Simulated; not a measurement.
This CdTe structure is the end of a relaxation. The cell was found from a structure generator's guess, not taken from experiment.

Computed with DFT PBE, scalar-relativistic, plane waves, PAW. Cutoff 420 eV, Γ-centred mesh, Gaussian smearing, no spin polarisation.

```xyz
2
Lattice="4.2875 0.0000 0.0000 -2.1438 3.7131 0.0000 0.0000 0.0000 3.7482" Properties=species:S:1:pos:R:3 pbc="T T T"
Cd    0.0000    0.0000    0.0000
Te    2.1438    1.2377    1.8741
```

Energies over the elements count from the elements' standard structures at the same level, with no fitted energy shifts.

Question: Find its symmetry and describe it.

Answer: P-6m2 (No. 187), the tungsten carbide type. Conventional cell: a = 4.288 Å, c = 3.748 Å. Around Cd lie 6 Te at 3.10 Å; around Te lie 6 Cd at 3.10 Å.

Question: How far does it lie from the elements in energy?

Answer: −0.13 eV/atom.

Question: Is it a metal?

Answer: Yes, bands cross the Fermi level on the 18×18×16 mesh.

Question: From what recipe could a structure generator have reached it?

Answer: One such recipe: species swapped into a database cell of WC (P-6m2, No. 187). Other recipes can lead to the same cell.

The last run used an 18×18×16 mesh (in the run's order of axes) for its 2-atom cell and Gaussian smearing of 0.10 eV. These runs have no spin–orbit coupling, which can matter for Te. The reference form of Te is held partly by dispersion forces, which this level lacks. A structure relaxed within its symmetry needn't be a true minimum. Another cell of CdTe relaxed alike, in F-43m (a cell as deposited in COD), lies 0.33 eV/atom lower, so this cell isn't the stable form at this level.

Wall-clock times with 2 atoms in the input, where recorded: PBE single point, 8.4 s; PBE cell relaxation (3 runs), 72 s to 5.7 min each. They ran on one thread of Intel Xeon at 2.5 GHz (Skylake/Cascade Lake). Launch command: `dft run input.yaml --threads 1 --pin off --max-ram 2560MiB --backend cpu --events-out ev --progress --plain --runs-dir out`. This isn't a like-for-like benchmark. The hosts were shared with other jobs. The program was a development build.
